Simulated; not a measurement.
Molecular dynamics of CrGa₄

Input:

```yaml
crystal:
  lattice:
    - [5.598083, 0.0, 0.0]
    - [0.0, 5.598083, 0.0]
    - [0.0, 0.0, 11.196165]
  atoms:
    - { symbol: Cr, position: [0.0, 0.0, 0.0] }
    - { symbol: Ga, position: [0.25, 0.25, 0.875] }
    - { symbol: Ga, position: [0.25, 0.75, 0.125] }
    - { symbol: Ga, position: [0.75, 0.25, 0.125] }
    - { symbol: Ga, position: [0.25, 0.25, 0.125] }
    - { symbol: Cr, position: [0.0, 0.0, 0.5] }
    - { symbol: Ga, position: [0.25, 0.25, 0.375] }
    - { symbol: Ga, position: [0.25, 0.75, 0.625] }
    - { symbol: Ga, position: [0.75, 0.25, 0.625] }
    - { symbol: Ga, position: [0.25, 0.25, 0.625] }
    - { symbol: Cr, position: [0.5, 0.5, 0.25] }
    - { symbol: Ga, position: [0.75, 0.75, 0.125] }
    - { symbol: Ga, position: [0.75, 0.25, 0.375] }
    - { symbol: Ga, position: [0.25, 0.75, 0.375] }
    - { symbol: Ga, position: [0.75, 0.75, 0.375] }
    - { symbol: Cr, position: [0.5, 0.5, 0.75] }
    - { symbol: Ga, position: [0.75, 0.75, 0.625] }
    - { symbol: Ga, position: [0.75, 0.25, 0.875] }
    - { symbol: Ga, position: [0.25, 0.75, 0.875] }
    - { symbol: Ga, position: [0.75, 0.75, 0.875] }
basis:
  ecutwfc: 420.0
kpoints:
  mp_grid: { grid: [3, 3, 2] }
hamiltonian:
  xc: pbe
scf:
  occupations: { method: fermi_dirac, width: 0.36 }
  lower_state_search: "off"
md:
  timestep: 3
  n_steps: 160
  ensemble: nvt_langevin
  temperature: 300.0
  initial_velocities: maxwell_boltzmann
  seed: 482485
  friction: 0.02
  temperature_schedule: [{ n_steps: 160, end_temperature: 4200.0 }]
```

Launched with:

```bash
$ dft run input.yaml --threads 4 --pin off --max-ram 10240MiB --backend cpu --events-out ev --progress --plain --runs-dir out
```

It starts from a structure without forces on its atoms.

Output, in part (step lines):

```
md step     0: t =     0.00 fs  T =   285.0 K (target 300.0 K)  F+E_penalty+E_count = -74043.24261538 eV  E_kin = 0.736782 eV  (9 SCF iters)
md step     1: t =     3.00 fs  T =   255.7 K (target 312.2 K)  F+E_penalty+E_count = -74043.23183589 eV  E_kin = 0.661104 eV  (9 SCF iters)
md step     2: t =     6.00 fs  T =   228.1 K (target 336.6 K)  F+E_penalty+E_count = -74043.20229432 eV  E_kin = 0.589798 eV  (10 SCF iters)
md step     3: t =     9.00 fs  T =   242.0 K (target 360.9 K)  F+E_penalty+E_count = -74043.15674779 eV  E_kin = 0.625543 eV  (9 SCF iters)
md step     4: t =    12.00 fs  T =   259.6 K (target 385.3 K)  F+E_penalty+E_count = -74043.09511754 eV  E_kin = 0.671199 eV  (9 SCF iters)
md step     5: t =    15.00 fs  T =   249.2 K (target 409.7 K)  F+E_penalty+E_count = -74043.02866496 eV  E_kin = 0.644118 eV  (7 SCF iters)
md step     6: t =    18.00 fs  T =   241.4 K (target 434.1 K)  F+E_penalty+E_count = -74042.97299949 eV  E_kin = 0.624134 eV  (8 SCF iters)
md step     7: t =    21.00 fs  T =   221.2 K (target 458.4 K)  F+E_penalty+E_count = -74042.93102341 eV  E_kin = 0.571880 eV  (7 SCF iters)
[... lines left out ...]
md step   159: t =   477.00 fs  T =  2906.4 K (target 4163.4 K)  F+E_penalty+E_count = -74035.36551166 eV  E_kin = 7.513707 eV  (8 SCF iters)
md step   160: t =   480.00 fs  T =  2698.4 K (target 4187.8 K)  F+E_penalty+E_count = -74035.54632889 eV  E_kin = 6.975904 eV  (8 SCF iters)
```

The steps, from the saved trajectory:

| time (fs) | T (K) | potential energy less start (eV) |
| --- | --- | --- |
| 0 | 285 | 0.000 |
| 15 | 249 | 0.214 |
| 30 | 272 | 0.367 |
| 45 | 393 | 0.534 |
| 60 | 304 | 0.789 |
| 75 | 409 | 0.819 |
| 90 | 541 | 1.014 |
| 105 | 696 | 1.405 |
| 120 | 1079 | 1.567 |
| 135 | 833 | 2.133 |
| 150 | 1050 | 2.838 |
| 165 | 1385 | 2.325 |
| 180 | 921 | 2.635 |
| 195 | 1638 | 2.895 |
| 210 | 1677 | 3.494 |
| 225 | 1458 | 3.974 |
| 240 | 1431 | 4.127 |
| 255 | 1727 | 3.771 |
| 270 | 2879 | 3.571 |
| 285 | 3048 | 3.502 |
| 300 | 1941 | 4.197 |
| 315 | 2049 | 4.703 |
| 330 | 2082 | 4.959 |
| 345 | 2394 | 4.773 |
| 360 | 2409 | 5.694 |
| 375 | 2145 | 7.984 |
| 390 | 2926 | 7.898 |
| 405 | 3498 | 9.384 |
| 420 | 3137 | 10.610 |
| 435 | 2889 | 10.000 |
| 450 | 3641 | 8.152 |
| 465 | 2768 | 8.798 |
| 480 | 2698 | 7.696 |

All steps were run. The schedule's set-point averaged 3225 K over the second half and the system 2600 K, so it lags behind the ramp. A run of 0.48 ps of so small a system gives no equilibrium averages. Spin polarisation was left off. Limits of this set-up: coarse k mesh, magnetic elements without spin.

Mean squared displacements from the first frame to the last, about the centre of mass: Cr 0.09 Å², Ga 0.41 Å².

Last frame:

```xyz
20
Lattice="5.5981 0.0000 0.0000 0.0000 5.5981 0.0000 0.0000 0.0000 11.1962" Properties=species:S:1:pos:R:3
Cr -0.227 0.135 -0.357
Ga 1.221 1.790 10.277
Ga 1.244 4.175 0.752
Ga 3.105 0.965 0.580
Ga 0.060 0.936 1.771
Cr -0.380 0.133 5.741
Ga 1.462 1.190 3.831
Ga 0.945 3.990 7.148
Ga 3.941 1.386 7.088
Ga 1.101 1.043 7.333
Cr 2.366 2.955 2.700
Ga 4.162 3.429 0.754
Ga 4.525 1.426 3.890
Ga 1.048 4.310 4.210
Ga 4.000 4.173 3.806
Cr 2.389 2.663 8.393
Ga 3.768 4.167 7.056
Ga 4.306 1.430 9.436
Ga 0.441 3.778 9.496
Ga 3.730 4.348 9.518
```

Run time: 52 min on 4 threads of AMD EPYC 7R43 64-Core Processor (Zen 3), on a shared host, peak memory 2.2 GiB.
